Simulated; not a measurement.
Crystal: TiHgO3.

```xyz
5
Lattice="3.9213 0.0000 0.0000 0.0000 3.9213 0.0000 0.0000 0.0000 3.9213" Properties=species:S:1:pos:R:3 pbc="T T T"
Hg    0.0000    0.0000    0.0000
Ti    1.9607    1.9607    1.9607
O     0.0000    1.9607    1.9607
O     1.9607    0.0000    1.9607
O     1.9607    1.9607    0.0000
```

The cell comes from a database or a generator and needn't be the stable form of this composition.

```yaml
Program: an electronic-structure code
Task: relaxation of cell and atoms
Functional: PBEsol
Dispersion: D3(BJ)-ATM
Potentials_or_basis: built-in PAW
Cutoff: "420 eV (not typed: the program's choice for these potentials)"
k_mesh: 7 × 7 × 7
Occupations: fermi-dirac, width 0.05 eV
Spin: no spin polarisation
```

At the start: volume 12.06 Å³/atom.

Problem. Where does the relaxation end?

Solution. It ends after 7 steps and the volume is 11.37 Å³/atom (-5.7 %); space group Pm-3m (No. 221, to 0.05 Å).

The path:
```
step  energy change (eV)  largest force (eV/Å)  volume (Å³)
   1              0.0000                0.0000        60.30
   2             -0.1266                0.0000        57.16
   3             -0.1282                0.0000        56.91
   4             -0.1282                0.0000        56.93
   5             -0.1177                0.0000        56.93
   6             -0.1182                0.0000        56.84
   7             -0.1180                0.0000        56.84
```

Final structure:
```
Hg Ti O
1.0
     3.84488    0.00000    0.00000
     0.00000    3.84488    0.00000
     0.00000    0.00000    3.84488
Hg Ti O
1 1 3
Direct
  0.00000 0.00000 0.00000
  0.50000 0.50000 0.50000
  0.00000 0.50000 0.50000
  0.50000 0.00000 0.50000
  0.50000 0.50000 0.00000
```

Caveat: the plane-wave basis is chosen anew once the cell has moved, so the energies of steps on either side of that aren't comparable; the pressure holds a Pulay correction of +0.7 GPa for the finite cutoff; pairwise dispersion overbinds metals, which lowers pressure and volume; the PAW data sets come from PBE, with cores solved anew for the run's functional, which leaves a small shift of forces and pressure.

Cost: the run behind this (5 atoms in its input) took 10 s on 2 threads of Arm Neoverse V2, with a peak memory of 0.37 GiB. The command was `dft run input.yaml --threads 2 --pin off --max-ram 5632MiB --backend cpu --events-out ev --progress --plain --runs-dir out`. The host was shared with other jobs. The program was a development build.
